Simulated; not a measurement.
A plane-wave DFT run (scalar-relativistic PAW potentials unless the input names others): input and command.

```yaml
crystal:
  lattice:
    - [2.8478212843, 0.0, 0.0]
    - [-1.4239106421, 2.4662855776, 0.0]
    - [0.0, 0.0, 4.6199447408]
  atoms:
    - { symbol: Ti, position: [0.0, 0.0, -0.0108226403] }
    - { symbol: Al, position: [0.3333333333, 0.6666666667, 0.5] }
basis:
  ecutwfc: 420
kpoints:
  mp_grid: { grid: [24, 24, 14], kspacing: 0.3 }
hamiltonian:
  xc: pbesol
scf:
  occupations: { method: gaussian, width: 0.15 }
  max_iter: 100
output:
  forces: true
  eigenvalues: true
  stress: true
```

```bash
dft run input.yaml --threads 1 --pin off --max-ram 2560MiB --backend cpu --events-out ev --progress --plain --runs-dir out
```

Question: Will this input run?

Answer: The program refuses it, because of a mesh typed together with a spacing (kpoints.mp_grid.kspacing: not typed → 0.3). Without that key it is accepted.

Abridged log:
```
Error: invalid value for `kpoints.mp_grid.kspacing`: mutually exclusive with `grid` — set one or the other
```